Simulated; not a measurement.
Crystal: Sn2Pt.

```
Pt Sn
1.0
     0.00000    3.21250    3.21250
     3.21250    0.00000    3.21250
     3.21250    3.21250    0.00000
Pt Sn
1 2
Direct
  0.00000 0.00000 0.00000
  0.75000 0.75000 0.75000
  0.25000 0.25000 0.25000
```

Base run:

```yaml
Program: an electronic-structure code
Functional: r2SCAN
Potentials_or_basis: built-in PAW
Cutoff: "500 eV (not typed: the program's choice for these potentials)"
k_mesh: 7 × 7 × 7
Occupations: fermi-dirac, width 0.05 eV
Spin: no spin polarisation
```

Its results: band gap on the k mesh none (metal or under the smearing width); pressure 3.2 GPa.

The run is repeated on the same cell with these changes: functional from r2SCAN to BLYP; cutoff from 500 eV (not typed: the program's choice for these potentials) to 420 eV (not typed: the program's choice for these potentials). What comes out?

Band gap on the k mesh none (metal or under the smearing width); pressure 13.1 GPa.

Caveats: spin-orbit coupling is left out, which moves the levels of the heavy elements; the PAW data sets come from PBE, with cores solved anew for the run's functional, which leaves a small shift of forces and pressure.

Wall-clock times with 3 atoms in the input: BLYP band structure, 5.8 s; r2SCAN band structure, 10 s. They ran on one thread of Intel Xeon at 2.3 GHz. Each time covers all that its run computed. The hosts were shared, so the times are rough. The program was a development build.
